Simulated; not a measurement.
SnO2 (P4_2/mnm) from a database of computed structures, relaxed with r2SCAN. Sn is surrounded by 6 O at 2.06–2.07 Å; O is surrounded by 3 Sn at 2.06–2.07 Å. The runs used a cell of 12 atoms, 2 times the primitive one, so meshes, points and the kind of gap refer to a folded zone.

Space group P4_2/mnm (No. 136). a = 4.761 Å, b = 4.761 Å, c = 3.200 Å, α = 90.00°, β = 90.00°, γ = 90.00°

| atom | site | symmetry | x | y | z |
| --- | --- | --- | --- | --- | --- |
| Sn | 2a | m.mm | 0.0000 | 0.0000 | 0.0000 |
| O | 4g | m.2m | 0.8059 | 0.8059 | 0.5000 |

The questions ask for values computed with an electronic-structure code on this geometry. No magnetic order and no zero-point or thermal motion.

(1) What gap does PBE give, and where are the band edges?

(2) How does the gap change from PBE to r2SCAN (6×6×6)?

(3) Estimate the gap with HSE06 on 4×4×4.

(4) Estimate the gap with PBE0 on 4×4×4.

(5) Relaxed again with PBEsol, is the cell stable at the zone centre, and where do its optical modes lie?

(6) What do these levels agree on?

(7) How do these values compare with experiment?

Answers

(1) The PBE gap is direct at Γ: 1.10 eV.

(2) The r2SCAN gap is direct at Γ: 1.77 eV. The gap differs by +0.67 eV from PBE's.

(3) HSE06 gives a direct gap of 2.84 eV at Γ. The gap differs by +1.74 eV from PBE's.

(4) PBE0 gives a direct gap of 3.55 eV at Γ. The gap differs by +2.45 eV from PBE's.

(5) All optical modes at Γ are real, from 97 to 733 cm⁻¹ without the longitudinal term; this says nothing of other wave vectors. The long-range field leaves the highest mode where it is. By the program's warning the force constants, and with them frequencies and ε⁰, aren't converged on this mesh.

(6) r2SCAN covers 38 % of the step from PBE to HSE06. All these functionals give a gap of the same kind, direct.

(7)
Set against measured values:
- Gap, measured 3.6 eV: PBE 1.10 (-2.50), r2SCAN 1.77 (-1.83), HSE06 2.84 (-0.76), PBE0 3.55 (-0.05), PBE+SOC 1.10 (-2.50) eV. Source: 3.6 eV (experimental gap quoted from earlier work; literature value quoted in passing in the paper's theory part; sample, method and temperature not given; quoted in “Study on the Photocatalytic Properties of Flower-Shaped SnO2”, 2022, pmc:9565917).
Measured gaps include zero-point and thermal shifts, optical ones also the exciton binding, and spin-orbit coupling, which only the levels marked +SOC hold. Reports marked as nanostructured, strained, doped, implanted or mixed samples, and transport gaps, were set aside.

The meshes of the hybrids are coarse, so their gaps aren't converged to the digits shown.

For a response run the program warns that the ground state's bands aren't all converged, so ε∞ carries an extra error.

Cost: 9 timed runs behind this took 9 to 66 s of wall time each (median 17 s), on one NVIDIA H100 GPU, with 2 threads of AMD EPYC 7R13 (Zen 3). For example: PBE band structure, 10 s; r2SCAN single point, 11 s; r2SCAN relaxation, 17 s; PBE relaxation, 22 s; PBE0 single point, 65 s; HSE06 single point, 66 s. This isn't a like-for-like benchmark. The hosts were shared, and the program was a development build.
